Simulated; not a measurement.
Ti2Sn:

```
CELL_PARAMETERS angstrom
4.65300 0.00000 0.00000
-2.32650 4.02962 0.00000
0.00000 0.00000 5.70000
ATOMIC_POSITIONS crystal
Sn 0.66667 0.33333 0.75000
Sn 0.33333 0.66667 0.25000
Ti 0.00000 0.00000 0.50000
Ti 0.00000 0.00000 0.00000
Ti 0.66667 0.33333 0.25000
Ti 0.33333 0.66667 0.75000
```

Base run:

- Program: an electronic-structure code
- Functional: PBE
- Potentials or basis: built-in PAW
- Cutoff: 420 eV (not typed: the program's choice for these potentials)
- k mesh: 7 × 7 × 5
- Occupations: fermi-dirac, width 0.05 eV
- Spin: no spin polarisation

Its results: pressure 4.3 GPa.

The run is repeated on the same cell with these changes: functional from PBE to PBEsol. What comes out?

Pressure -0.5 GPa.

PBEsol binds more tightly than PBE, so the same cell stands under less pressure.

Caveats: the PAW data sets come from PBE, with cores solved anew for the run's functional, which leaves a small shift of forces and pressure (some runs).

Wall times with 6 atoms in the input: PBEsol band structure, 15 s; PBE band structure, 16 s. They ran on one thread of Intel Xeon at 2.3 GHz. This isn't a like-for-like benchmark. The hosts were shared with other jobs. The program was a development build.
